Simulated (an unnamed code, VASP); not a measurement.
## SnS in VASP and in the unnamed code

```
CELL_PARAMETERS angstrom
0.00000 2.90000 2.90000
2.90000 0.00000 2.90000
2.90000 2.90000 0.00000
ATOMIC_POSITIONS crystal
Sn 0.50000 0.50000 0.50000
S 0.00000 0.00000 0.00000
```

Measurements of this composition are mostly on another form, of space group No. 62.

Alike in both runs: task single point; functional LDA; k mesh 8 × 8 × 8; occupations gaussian, width 0.05 eV; no spin polarisation.

```csv
,VASP,unnamed code
version,VASP 6.6.1,unnamed code
potentials or method,"VASP PAW LDA potentials, release 64 (Sn_d, S)","scalar-relativistic, plane waves, PAW"
plane-wave cutoff (eV),520,420
valence electrons in the cell,20,20
```

```tsv
	VASP	unnamed code	unnamed code less VASP
gap on the k mesh at the Fermi level (eV)	0.66	0.66	-0.001
least direct gap on the mesh (eV)	0.70	0.68	-0.021
pressure (GPa)	-3.3	-3.4	-0.04
```

Caveats: spin-orbit coupling is left out, which moves the levels of the heavy elements. A k mesh can miss the band edges.
